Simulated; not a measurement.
Method: DFT PBE, scalar-relativistic, plane waves, PAW.

Cutoff 420 eV; k points 15×15×8 on the computed 2-atom cell (Γ-centred); Gaussian smearing, width 0.10 eV; no spin polarisation.

```
CELL_PARAMETERS angstrom
2.78176 0.00000 0.00000
-1.39088 2.40907 0.00000
0.00000 0.00000 4.50706
ATOMIC_POSITIONS crystal
Mo 0.66667 0.33333 0.50000
Os 0.46814 0.66667 0.00000
```

Task: Is this geometry at equilibrium? Which atom feels the largest force?

Result: It isn't. Atom 2 (Os) feels (-1.25, 0.15, 0.00) eV/Å, 1.256 eV/Å in size, and symmetry-related atoms feel the same size.

Task: Give all forces and the stress.

Result:
```json
{"atom": "Mo1", "Fx": "1.247", "Fy": "-0.151", "Fz": "0.000"}
{"atom": "Os2", "Fx": "-1.247", "Fy": "0.151", "Fz": "0.000"}
```
Stress (GPa, compression positive):
```
-0.62 -6.15  0.00
-6.15  4.88  0.00
 0.00  0.00  1.09
```

Spin–orbit coupling is left out, which can shift energies with elements as heavy as these.

The PBE single point behind this (2 atoms in its input) took 23 s (wall time) on one thread (processor not recorded). The program was a development build.
